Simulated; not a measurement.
# Mo2N under strain

Level of theory: DFT r2SCAN, scalar-relativistic, plane waves, PAW. Settings: 500 eV cutoff, 12×12×4 k-mesh, Gaussian smearing of 0.10 eV, no spin polarisation.

Starting point, cell and atoms relaxed:

```yaml
crystal:
  lattice:
    - [2.88057, 0.00000, 0.00000]
    - [-1.44029, 2.49465, 0.00000]
    - [0.00000, 0.00000, 14.97250]
  atoms:
    - { symbol: Mo, position: [0.33333, 0.66667, 0.90950] }
    - { symbol: Mo, position: [0.00000, 0.00000, 0.75717] }
    - { symbol: Mo, position: [0.00000, 0.00000, 0.24283] }
    - { symbol: Mo, position: [0.66667, 0.33333, 0.09050] }
    - { symbol: Mo, position: [0.66667, 0.33333, 0.57617] }
    - { symbol: Mo, position: [0.33333, 0.66667, 0.42383] }
    - { symbol: N, position: [0.00000, 0.00000, 0.00000] }
    - { symbol: N, position: [0.66667, 0.33333, 0.33333] }
    - { symbol: N, position: [0.33333, 0.66667, 0.66667] }
```

Deformation: all cell vectors scaled alike, the atoms relaxed, all within the symmetry that the strain leaves. Energies are extrapolated to zero smearing. On this cell's mesh the reference holds a stress of up to 0.41 GPa.

A cell with an odd number of electrons and no spin polarisation is a metal by construction and may be lower with spin.

```
strain (%)  ΔE (meV/atom) a (Å) b (Å) c (Å)
      -6.0          482.0  2.708  2.708  14.074
      -4.0          200.2  2.765  2.765  14.374
      -2.0           46.8  2.823  2.823  14.673
      +0.0            0.0  2.881  2.881  14.973
      +2.0           40.7  2.938  2.938  15.272
      +4.0          152.4  2.996  2.996  15.571
      +6.0          320.5  3.053  3.053  15.871
```

Task: What stiffness (1/V) d²E/dε² at zero strain does a cubic fit over all points give?

Result: A cubic fit gives (1/V) d²E/dε² = 2991 GPa at zero strain (nine times the bulk modulus at fixed shape).

Wall-clock times with 9 atoms in the input, where recorded: r2SCAN single point, 71 s on one thread of AMD EPYC 7R43 (Zen 3); r2SCAN relaxation (6 runs), 2.6 to 3.1 min each on one thread of Arm Neoverse V2. Launch command: `dft run input.yaml --threads 1 --pin off --max-ram 2560MiB --backend cpu --events-out ev --progress --plain --runs-dir out`. This isn't a like-for-like benchmark. The hosts were shared, and the program was a development build.
